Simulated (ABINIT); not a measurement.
TiPt in ABINIT: convergence with pawecutdg

Input of the first run (pawecutdg 16.5); the others differ in this setting and in those tied to it:

run.abi

```
# Pseudopotentials
pp_dirpath "./"
pseudos "Pt.GGA_PBE-JTH.xml, Ti.GGA_PBE-JTH.xml"

# Structure
acell 3*1.0 Angstrom
rprim
     3.1920000000     0.0000000000     0.0000000000
     0.0000000000     3.1920000000     0.0000000000
     0.0000000000     0.0000000000     3.1920000000
ntypat 2
znucl 78 22
natom 2
typat 1 2
xred
    -0.0033480000     0.0131920000    -0.0032330000
     0.4875420000     0.5108900000     0.4862820000
chkprim 0
chksymtnons 0
tolsym 1.0e-6

# Plane-wave basis
ecut 16.0
pawecutdg 16.5
pawxcdev 0

# k points
kptopt 1
ngkpt 8 8 8
nshiftk 1
shiftk 0.0 0.0 0.0

# Exchange and correlation
ixc -106131

# Bands and occupations
nband 15
occopt 3
tsmear 0.05 eV

# SCF cycle
nstep 100
tolvrs 1.0e-9

# Output
iomode 3
prtwf 0
prtden 0
prteig 0
prtebands 0
enunit 2
```

Potentials or basis: JTH PAW PBE v2.0.

Command:

```console
$ abinit run.abi > log 2>&1
```

The cell isn't the ideal one: atoms moved at random, drawn with an rms of 0.05 Å.

Hardware: 1 thread of Arm Neoverse V1, with other jobs on the host.

```csv
pawecutdg,"energy less the tightest run, at zero smearing (meV/atom)",pressure (GPa),largest force (eV/Å),SCF cycles,CPU time (s),peak memory (GiB)
16.5,1.32,6.28,0.084,23,160,0.17
19.2,1.79,5.81,0.086,23,160,0.17
24,-3.52,6.04,0.090,24,160,0.17
28.8,-0.09,6.09,0.087,24,160,0.17
35.2,-0.18,5.90,0.089,24,160,0.18
43.2,-0.45,6.03,0.089,24,160,0.18
52.8,0.00,5.94,0.090,25,170,0.19
```

Against the tightest run, the energy stays within 1 meV/atom from 28.8 on; the pressure stays within 0.1 GPa from 35.2 on; the largest force stays within 0.005 eV/Å from 19.2 on. The tightest run that finished is the yardstick and may itself not be fully converged.

Caveat, for the tightest run too: the PAW data sets were made with another functional, which shifts forces and pressure a little. Spin-orbit coupling is left out, which matters for the levels of Pt.
